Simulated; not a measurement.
# CrN: the cost of one run

Method: DFT PBE, scalar-relativistic, plane waves, PAW.

## (1) Starting point

The structure is cubic, space group Fm-3m (No. 225). The conventional cell has a = 4.144 Å, b = 4.144 Å, c = 4.144 Å, α = 90.00°, β = 90.00°, γ = 90.00°. Cr (site symmetry m-3m) is surrounded by 6 N at 2.07 Å. N (site symmetry m-3m) is surrounded by 6 Cr at 2.07 Å.

Coordinates:

```cif
data_structure
_symmetry_space_group_name_H-M 'Fm-3m'
_symmetry_Int_Tables_number 225
_cell_length_a 4.1440
_cell_length_b 4.1440
_cell_length_c 4.1440
_cell_angle_alpha 90.000
_cell_angle_beta 90.000
_cell_angle_gamma 90.000
_cell_volume 71.16
loop_
_atom_site_label
_atom_site_type_symbol
_atom_site_symmetry_multiplicity
_atom_site_Wyckoff_symbol
_atom_site_fract_x
_atom_site_fract_y
_atom_site_fract_z
_atom_site_occupancy
Cr1 Cr 4 a 0.00000 0.00000 0.00000 1
N1 N 4 b 0.50000 0.00000 0.00000 1
```

The cell is the deposited one, not relaxed. At PBE, an earlier run found -0.52 GPa for this cell of 8.895 Å³/atom (14×14×14 mesh), no gap, moments in the atoms' spheres Cr 2.09 μB.

## (2) Exchange couplings, spin waves and anisotropy by the force theorem

The input, input.yaml:

```yaml
crystal:
  lattice:
    - [0.0, 2.0720017665, 2.0720017665]
    - [2.0720017665, 0.0, 2.0720017665]
    - [2.0720017665, 2.0720017665, 0.0]
  atoms:
    - { symbol: Cr, position: [0.0, 0.0, 0.0], spin: 2.3 }
    - { symbol: "N", position: [0.5, 0.5, 0.5] }
basis:
  ecutwfc: 420
  ecutrho_ratio: 4
kpoints:
  mp_grid: { grid: [12, 12, 12] }
  band_path:
    path:
      - [[0.0, 0.0, 0.0], [0.5, 0.0, 0.5], [0.625, 0.25, 0.625]]
      - [[0.375, 0.375, 0.75], [0.0, 0.0, 0.0], [0.5, 0.5, 0.5], [0.5, 0.25, 0.75], [0.5, 0.0, 0.5]]
    npoints: 6
hamiltonian:
  xc: pbe
scf:
  occupations: { method: gaussian, width: 0.05 }
  lower_state_search: "off"
output:
  forces: true
  stress: true
  eigenvalues: true
  populations: true
  eigenstates:
    nscf_kmesh: { grid: [12, 12, 12] }
    top_band: c24
    exchange_couplings: { magnetic: [{ site: 0 }] }
    magnetocrystalline_anisotropy: {}
magnetization:
  spin_polarized: true
checkpoint:
  read: start.run
  write: ck
  compress: false
  write_wavefunctions: false
  write_every: 100000
```

start.run is the folder with the converged state of an earlier run on this cell.

The run is started by

```sh
dft run input.yaml --threads 4 --pin off --max-ram 9216MiB --backend cpu --events-out ev --progress --plain --runs-dir out
```

**Question.** How long does this run take on 4 threads of Arm Neoverse V1, shared host, and how much memory does it need?

About 50 s, with a peak of 0.86 GiB.
